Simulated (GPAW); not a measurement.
The system is Si.

```
Si
1.0
     3.83132    0.00000    0.00000
    -1.91566    3.31802    0.00000
     0.00000    0.00000    6.33262
Si
4
Direct
  0.66667 0.33333 0.93699
  0.33333 0.66667 0.43699
  0.66667 0.33333 0.56301
  0.33333 0.66667 0.06301
```

This isn't the form of Si at room conditions, which is diamond.

| Property | Result |
| --- | --- |
| Program | GPAW 26.7.0 |
| Task | relaxation of cell and atoms |
| Functional | PBEsol |
| Dispersion | D3(BJ) |
| Potentials or basis | PAW data sets generated in the run's folder for this functional |
| Cutoff | 600 eV |
| Basis | pw |
| k mesh | 7 × 7 × 4 |
| Occupations | fermi-dirac, width 0.05 eV |
| Spin | no spin polarisation |

At the start: pressure -2.1 GPa; volume 20.13 Å³/atom.

Problem. Where does the relaxation end?

Solution. Over 4 steps the energy falls by 3.0 meV/atom and the volume is 19.67 Å³/atom (-2.3 %); space group P6_3/mmc (No. 194, to 0.05 Å).

Step by step:
| step | energy change (eV) | largest force (eV/Å) | pressure (GPa) | volume (Å³) |
| --- | --- | --- | --- | --- |
| 1 | 0.0000 | 0.0127 | -2.09 | 80.50 |
| 2 | -0.0028 | 0.0071 | -1.85 | 80.28 |
| 3 | -0.0121 | 0.0216 | 0.05 | 78.63 |
| 4 | -0.0121 | 0.0123 | -0.01 | 78.68 |

Final structure:
```
CELL_PARAMETERS angstrom
3.80258 0.00000 0.00000
-1.90129 3.29313 0.00000
0.00000 0.00000 6.28315
ATOMIC_POSITIONS crystal
Si 0.66667 0.33333 0.93710
Si 0.33333 0.66667 0.43710
Si 0.66667 0.33333 0.56290
Si 0.33333 0.66667 0.06290
```

Caveat: the real-space grid changes only in steps as the cell moves.

The PBEsol+D3(BJ) cell relaxation behind this (4 atoms in its input) needed 81 s of wall time on one thread of Arm Neoverse V1. The host was shared with other jobs, which can slow a run.
